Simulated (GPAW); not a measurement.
Wanted: an ASE script for a GPAW 26.7.0 run.

```
Task                : equation of state
Functional          : PBE
Potentials or basis : GPAW PAW data sets (gpaw-data 1.2.1)
Cutoff              : 800 eV
Basis               : pw
k mesh              : 7 × 7 × 7
Occupations         : fermi-dirac, width 0.05 eV
Spin                : no spin polarisation
Maxiter             : 150
Eos scales          : [0.94, 0.96, 0.98, 1.0, 1.02, 1.04, 1.06]
```

The structure of CSO lies in POSCAR:

```
CSO
1.0
    3.2939890256      1.9017854506      2.0235195782
   -3.2939890256      1.9017854506      2.0235195782
    0.0000000000     -3.8035709013      2.0235195782
S O C
1 1 1
Direct
    0.5410040000      0.5410040000      0.5410040000
    0.9914930000      0.9914930000      0.9914930000
    0.7977030000      0.7977030000      0.7977030000
```

The cell comes from a database or a generator and needn't be the stable form of this composition.

The input as run:

run.py

```python
from ase.eos import EquationOfState
from ase.io import Trajectory, read
from ase.units import GPa
from gpaw import GPAW, PW

atoms = read('POSCAR')

traj = Trajectory('eos.traj', 'w')
volumes, energies = [], []
for x in [0.94, 0.96, 0.98, 1.0, 1.02, 1.04, 1.06]:
    a = atoms.copy()
    a.set_cell(atoms.cell * x**(1 / 3), scale_atoms=True)
    calc = GPAW(mode=PW(800),
                xc='PBE',
                kpts={'size': (7, 7, 7), 'gamma': True},
                occupations={'name': 'fermi-dirac', 'width': 0.05},
                nbands=17,
                convergence={'density': 1e-05, 'energy': 1e-05},
                maxiter=150,
                txt=f'eos-{x:.2f}.txt')
    a.calc = calc
    energies.append(a.get_potential_energy(force_consistent=True))
    volumes.append(a.get_volume())
    p = -a.get_stress()[:3].mean() / GPa
    calc.write(f'eos-{x:.2f}.gpw')
    traj.write(a)
    print(f'{x:.2f} {volumes[-1]:10.4f} A^3 {energies[-1]:14.6f} eV {p:9.3f} GPa', flush=True)

v0, e0, B = EquationOfState(volumes, energies, eos='birchmurnaghan').fit()
print(f'V0 = {v0:.4f} A^3, E0 = {e0:.6f} eV, B0 = {B / GPa:.2f} GPa')
```

Potentials or basis: GPAW PAW data sets (gpaw-data 1.2.1), pw.

Command:

```console
$ OMP_NUM_THREADS=1 python run.py
```

Results of the run:

```yaml
Equilibrium_volume: 25.47 Å³/atom
Bulk_modulus_at_fixed_shape_and_positions: 63 GPa
Pressure_derivative_of_the_bulk_modulus: 3.9
```

Caveat: the cell was scaled at fixed shape and fractional positions, which overstates the stiffness of a crystal with free parameters, most of all of layers and chains.

It took 2.8 min on 1 thread of Intel(R) Xeon(R) 6975P-C (Granite Rapids), with other jobs on the host, peak memory 0.42 GiB.
